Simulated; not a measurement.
TiNi:

```
Ni Ti
1.0
     2.79989    0.00000    0.00000
    -0.00131    4.17109    0.00000
    -0.45186   -0.00906    4.64906
Ni Ti
2 2
Direct
  0.02096 0.24946 0.17805
  0.97904 0.75054 0.82195
  0.56461 0.74955 0.28832
  0.43539 0.25045 0.71168
```

The cell is a database's computed one.

Program: an electronic-structure code. Alike in all runs: task band structure; potentials or basis all-electron LAPW, scalar-relativistic; spin collinear, ferromagnetic start; cell as given; k mesh 10 × 7 × 6; smearing fermi-dirac 0.05 eV; basis error allowed 0.002 eV/atom.

**Question.** Order these runs on this cell by their pressure, lowest first.
A. level LDA; cutoff (eV) 271
B. level PBEsol; cutoff (eV) 272
C. level r2SCAN; cutoff (eV) 272

**Answer.** A (-12.0 GPa), B (-6.5 GPa), C (-3.7 GPa).

Not every run made on this cell is shown here.

Wall time of the runs with 4 atoms in the input: LDA band structure, 88 s; PBEsol band structure, 96 s; r2SCAN band structure, 2.8 min. They ran on 4 threads of Arm Neoverse V2. This isn't a like-for-like benchmark. The hosts were shared, and the program was a development build.
